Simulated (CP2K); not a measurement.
# SnTe (Fm-3m) in CP2K: settings compared

One crystal, SnTe, is run at these levels: PBE, LDA, PBEsol, WC; tasks: relaxation of cell and atoms.

Program: CP2K 2026.2. These are calculated values, not measurements. Logs are shortened: lines on timing, memory, paths and dates and some standing lists are left out, and cuts for length are marked.

## 1. Starting point

The structure is cubic, space group Fm-3m (No. 225). The conventional cell has a = 6.302 Å, b = 6.302 Å, c = 6.302 Å, α = 90.00°, β = 90.00°, γ = 90.00°. Around Te (site symmetry m-3m) lie 6 Sn at 3.15 Å. Sn (site symmetry m-3m) is surrounded by 6 Te at 3.15 Å.

## 2. Relaxation of cell and atoms, PBE

The input, snte_vcrelax.inp:

```
&GLOBAL
  PROJECT snte_vcrelax
  RUN_TYPE CELL_OPT
  PRINT_LEVEL LOW
&END GLOBAL
&FORCE_EVAL
  METHOD QS
  STRESS_TENSOR ANALYTICAL
  &DFT
    BASIS_SET_FILE_NAME BASIS_MOLOPT_UZH
    POTENTIAL_FILE_NAME POTENTIAL_UZH
    &MGRID
      CUTOFF 675
      REL_CUTOFF 60
      NGRIDS 5
    &END MGRID
    &QS
      METHOD GPW
      EPS_DEFAULT 1.0E-10
      EXTRAPOLATION USE_PREV_P
    &END QS
    &KPOINTS
      SCHEME MONKHORST-PACK 6 6 6
      GAMMA_CENTERED T
    &END KPOINTS
    &SCF
      SCF_GUESS ATOMIC
      EPS_SCF 1.0E-6
      MAX_SCF 100
      ADDED_MOS 10
      CHOLESKY OFF
      EPS_EIGVAL 1.0E-7
      &DIAGONALIZATION ON
        ALGORITHM STANDARD
      &END DIAGONALIZATION
      &MIXING ON
        METHOD BROYDEN_MIXING
        ALPHA 0.4
        BETA 1.5
        NBUFFER 8
      &END MIXING
      &SMEAR ON
        METHOD FERMI_DIRAC
        ELECTRONIC_TEMPERATURE [K] 580.226
      &END SMEAR
    &END SCF
    &XC
      &XC_FUNCTIONAL PBE
      &END XC_FUNCTIONAL
    &END XC
    &PRINT
      &KPOINTS ON
      &END KPOINTS
      &MULLIKEN ON
        &EACH
          CELL_OPT 0
        &END EACH
        ADD_LAST NUMERIC
      &END MULLIKEN
      &MO ON
        ENERGIES T
        OCCUPATION_NUMBERS T
        &EACH
          QS_SCF 0
          CELL_OPT 0
        &END EACH
        ADD_LAST NUMERIC
      &END MO
      &LOWDIN ON
        &EACH
          CELL_OPT 0
        &END EACH
        ADD_LAST NUMERIC
      &END LOWDIN
      &HIRSHFELD ON
        SHAPE_FUNCTION DENSITY
        &EACH
          CELL_OPT 0
        &END EACH
        ADD_LAST NUMERIC
      &END HIRSHFELD
    &END PRINT
  &END DFT
  &SUBSYS
    &CELL
      ABC 4.4559748030 4.4559748030 4.4559748030
      ALPHA_BETA_GAMMA 60.0000000003 60.0000000003 59.9999999999
      PERIODIC XYZ
    &END CELL
    &COORD
      Te  4.4559748030 2.5726582520 1.8191440957
      Sn  0.0000000000 0.0000000000 0.0000000000
    &END COORD
    &KIND Te
      BASIS_SET TZVP-MOLOPT-PBE-GTH-q6
      POTENTIAL GTH-PBE-q6
    &END KIND
    &KIND Sn
      BASIS_SET TZVP-MOLOPT-PBE-GTH-q4
      POTENTIAL GTH-PBE-q4
    &END KIND
    &PRINT
      &ATOMIC_COORDINATES ON
      &END ATOMIC_COORDINATES
      &CELL ON
      &END CELL
    &END PRINT
  &END SUBSYS
  &PRINT
    &FORCES ON
    &END FORCES
    &STRESS_TENSOR ON
    &END STRESS_TENSOR
  &END PRINT
&END FORCE_EVAL
&MOTION
  &CELL_OPT
    OPTIMIZER BFGS
    MAX_ITER 40
    MAX_FORCE [eV*angstrom^-1] 0.05
    RMS_FORCE [eV*angstrom^-1] 0.05
    MAX_DR 1.0E-2
    RMS_DR 1.0E-2
    EXTERNAL_PRESSURE [bar] 0.0
    PRESSURE_TOLERANCE [bar] 300
    KEEP_SPACE_GROUP T
  &END CELL_OPT
  &PRINT
    &TRAJECTORY ON
    &END TRAJECTORY
    &CELL ON
    &END CELL
    &FORCES ON
    &END FORCES
    &STRESS ON
    &END STRESS
    &RESTART OFF
    &END RESTART
    &RESTART_HISTORY OFF
    &END RESTART_HISTORY
  &END PRINT
&END MOTION
```

Potentials or basis: POTENTIAL_UZH Te GTH-PBE-q6, Sn GTH-PBE-q4; TZVP-MOLOPT-PBE-GTH basis.

The run is started by

```
> OMP_NUM_THREADS=1 cp2k.psmp -i snte_vcrelax.inp -o snte_vcrelax.out
```

snte_vcrelax.out:

```text

 CP2K| version string:                                       CP2K version 2026.2
 CP2K| Input file name                                          snte_vcrelax.inp

 GLOBAL| Force Environment number                                              1
 GLOBAL| Basis set file name                                    BASIS_MOLOPT_UZH
 GLOBAL| Potential file name                                       POTENTIAL_UZH
 GLOBAL| MM Potential file name                                     MM_POTENTIAL
 GLOBAL| Coordinate file name                                      __STD_INPUT__
 GLOBAL| Method name                                                        CP2K
 GLOBAL| Project name                                               snte_vcrelax
 GLOBAL| Run type                                                       CELL_OPT
 GLOBAL| FFT library                                                       FFTW3
 GLOBAL| Diagonalization library                                       ScaLAPACK
 GLOBAL| Cholesky decomposition library                                ScaLAPACK
 GLOBAL| DGEMM library                                                      BLAS
 GLOBAL| Direct generalized diagonalization requested                          F
 GLOBAL| Matrix multiplication library                                 ScaLAPACK
 GLOBAL| Global print level                                                  LOW
 GLOBAL| Total number of message passing processes                             1
 GLOBAL| Number of threads for this process                                    1
 GLOBAL| CPU model name                                                  UNKNOWN

 CELL| Volume [angstrom^3]:                                            62.562368
 CELL| Vector a [angstrom]:       4.456     0.000     0.000   |a| =     4.455975
 CELL| Vector b [angstrom]:       2.228     3.859     0.000   |b| =     4.455975
 CELL| Vector c [angstrom]:       2.228     1.286     3.638   |c| =     4.455975
 CELL| Angle (b,c), alpha [degree]:                                    60.000000
 CELL| Angle (a,c), beta  [degree]:                                    60.000000
 CELL| Angle (a,b), gamma [degree]:                                    60.000000
 CELL| Numerically orthorhombic:                                              NO
 CELL| Periodicity                                                           XYZ

 CELL_REF| Volume [angstrom^3]:                                        62.562368
 CELL_REF| Vector a [angstrom     4.456     0.000     0.000   |a| =     4.455975
 CELL_REF| Vector b [angstrom     2.228     3.859     0.000   |b| =     4.455975
 CELL_REF| Vector c [angstrom     2.228     1.286     3.638   |c| =     4.455975
 CELL_REF| Angle (b,c), alpha [degree]:                                60.000000
 CELL_REF| Angle (a,c), beta  [degree]:                                60.000000
 CELL_REF| Angle (a,b), gamma [degree]:                                60.000000
 CELL_REF| Numerically orthorhombic:                                          NO
 CELL_REF| Periodicity                                                       XYZ
[... 9 lines left out ...]
 TOTAL NUMBERS AND MAXIMUM NUMBERS

  Total number of            - Atomic kinds:                                   2
                             - Atoms:                                          2
                             - Shell sets:                                     2
                             - Shells:                                        14
                             - Primitive Cartesian functions:                  8
                             - Cartesian basis functions:                     36
                             - Spherical basis functions:                     34

  Maximum angular momentum of- Orbital basis functions:                        2
                             - Local part of the GTH pseudopotential:          0
                             - Non-local part of the GTH pseudopotential:      4

 MODULE QUICKSTEP: ATOMIC COORDINATES IN ANGSTROM

[... 29 lines left out ...]
 OPT| Convergence limit for RMS step size                           0.0100000000
 OPT| RMS step size is converged                                             YES
 OPT|
 OPT| Maximum gradient                                              0.0000006393
 OPT| Convergence limit for maximum gradient                        0.0009723453
 OPT| Maximum gradient is converged                                          YES
 OPT|
 OPT| RMS gradient                                                  0.0000002950
 OPT| Convergence limit for RMS gradient                            0.0009723453
 OPT| RMS gradient is converged                                              YES
 OPT|
 OPT| Pressure deviation [bar]                                      2.9185534889
 OPT| Pressure tolerance [bar]                                    300.0000000000
 OPT| Pressure is converged                                                  YES
 OPT| **************************************************************************

 *******************************************************************************
 ***                    GEOMETRY OPTIMIZATION COMPLETED                      ***
 *******************************************************************************

 write_final_structure: Optimization converged, writing XYZ file gladly:
  snte_vcrelax-FINAL-1_4.xyz

 write_final_structure: Optimization converged, writing CIF file gladly:
  snte_vcrelax-FINAL-1_4.cif

 write_final_structure: Done!

                    Reevaluating energy at the minimum

 CELL| Volume [angstrom^3]:                                            66.883444
 CELL| Vector a [angstrom]:       4.535     0.000     0.000   |a| =     4.534504
 CELL| Vector b [angstrom]:       2.228     3.950     0.000   |b| =     4.534718
 CELL| Vector c [angstrom]:       2.228     1.286     3.734   |c| =     4.534823
 CELL| Angle (b,c), alpha [degree]:                                    60.762171
 CELL| Angle (a,c), beta  [degree]:                                    60.573891
 CELL| Angle (a,b), gamma [degree]:                                    60.573143
 CELL| Numerically orthorhombic:                                              NO
 CELL| Periodicity                                                           XYZ
[... 317 lines left out ...]
 MO|      4               0.064271               1.748905               2.000000
 MO|      5               0.097985               2.666309               2.000000
 MO|      6               0.212450               5.781068               0.000000
 MO|      7               0.260094               7.077513               0.000000
 MO|      8               0.267416               7.276769               0.000000
 MO|      9               0.353090               9.608078               0.000000
 MO|     10               0.502887              13.684262               0.000000
 MO|     11               0.512739              13.952337               0.000000
 MO|     12               0.535890              14.582317               0.000000
 MO|     13               0.544410              14.814162               0.000000
 MO|     14               0.659382              17.942692               0.000000
 MO|     15               0.726278              19.763018               0.000000
 MO| Sum:                                                              10.000000
 MO| E(Fermi):            0.159263 a.u.          4.333759 eV

 [... the levels of further k-points ...]

 !-----------------------------------------------------------------------------!
                     Mulliken Population Analysis

 #  Atom  Element  Kind  Atomic population                           Net charge
       1     Te       1          6.411419                             -0.411419
       2     Sn       2          3.588581                              0.411419
 # Total charge                             10.000000                 -0.000000

 !-----------------------------------------------------------------------------!

 !-----------------------------------------------------------------------------!
                           Hirshfeld Charges

  #Atom  Element  Kind  Ref Charge     Population                    Net charge
      1       Te     1       6.000          6.139                        -0.139
      2       Sn     2       4.000          3.861                         0.139

  Total Charge                                                           -0.000
 !-----------------------------------------------------------------------------!

 LOWDIN POPULATION ANALYSIS

 #  Atom  Element  Kind  Atomic population                           Net charge
       1     Te       1          5.751353                              0.248647
       2     Sn       2          4.248647                             -0.248647
 # Total charge                             10.000000                 -0.000000

 ENERGY| Total FORCE_EVAL ( QS ) energy [hartree]            -11.676460815161612
```

Wall time 51 s (1 thread of Arm Neoverse V2, shared host); peak memory 0.45 GiB.

What came out:

| Item | Value |
| --- | --- |
| Free energy | -317.7327 eV |
| Relaxed volume | 33.44 Å³/atom |
| Relaxed cell | a = 4.535 Å, b = 4.535 Å, c = 4.535 Å, α = 60.76°, β = 60.57°, γ = 60.57° |
| Space group after relaxing (to 0.05 Å) | R-3m (No. 166) |
| Energy gained by relaxing | 18.9 meV/atom |
| Ionic steps | 6 |
| Pressure after relaxing | 0.0 GPa |
| Band gap on the k mesh | none (metal or under the smearing width) |
| Mulliken charges | Te -0.41; Sn +0.41 e |
| Hirshfeld charges | Te -0.14; Sn +0.14 e |

Step by step:
```
step  energy change (eV)  largest force (eV/Å)  volume (Å³)
   1              0.0000                0.0000        62.56
   2             -0.0027                0.0000        62.71
   3             -0.0376                0.0000        66.42
   4             -0.0378                0.0000        66.84
   5             -0.0378                0.0000        66.88
   6             -0.0378                0.0000        66.88
```

Final structure:
```
Te Sn
1.0
     4.53450    0.00000    0.00000
     2.22796    3.94967    0.00000
     2.22796    1.28630    3.73447
Te Sn
1 1
Cartesian
  4.4952 2.6180 1.8672
  0.0000 0.0000 0.0000
```

Caveat: Mulliken charges move with the basis; the basis of atomic orbitals isn't converged, which shifts pressures, moduli and gaps; the run breaks the cell's symmetry a little.

(Part 1 of 2 ends here.)
